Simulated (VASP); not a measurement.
Here is a VASP 6.6.1 calculation.

File INCAR:

```
PREC = Accurate
ENCUT = 600
EDIFF = 1E-7
ISMEAR = 0
SIGMA = 0.1
LREAL = F
LASPH = T
NELM = 100
ALGO = Normal
ISIF = 3
LWAVE = F
LCHARG = F
GGA = PE
IBRION = 2
NSW = 90
EDIFFG = -0.005
```

File KPOINTS:

```
regular mesh
0
Gamma
  14 14 8
```

Contents of POSCAR:

```
AgO
1.0
    2.3755907500     -2.1783877000      0.0000000000
    2.3755907500      2.1783877000      0.0000000000
   -0.0628070800      0.0000000000      5.5756648500
Ag O
2 2
Direct
    0.0000000000      0.5000000000      0.5000000000
    0.5000000000      0.0000000000      0.0000000000
    0.0035848100      0.9964151900      0.2500000000
    0.9964151900      0.0035848100      0.7500000000
```

Potentials or basis: VASP PAW PBE potentials, release 64 (Ag, O).

Command:

```console
$ cat potpaw_PBE.64/Ag/POTCAR potpaw_PBE.64/O/POTCAR > POTCAR
$ mpirun -np 1 vasp_std > vasp.out
```

**Question.** What does it give for the band gap on the k mesh?

**Answer.** None (metal or under the smearing width).

**Question.** Estimate the space group after relaxing (to 0.05 Å).

**Answer.** P4_2/mmc (No. 131).

**Question.** Predict the relaxed volume.

**Answer.** 15.06 Å³/atom.

Final structure:
```
Ag O
1.0
     2.32560   -2.33586    0.01083
     2.32560    2.33586    0.01083
    -0.03616    0.00000    5.54621
Ag O
2 2
Direct
  0.00000 0.50000 0.50000
  0.50000 0.00000 0.00000
  0.00069 0.99931 0.25000
  0.99931 0.00069 0.75000
```

Run time: the PBE cell relaxation behind this (4 atoms in its input) took 57 min of wall time on one MPI rank of Intel Xeon 6975P-C (Granite Rapids). The host was shared, so the time is rough.
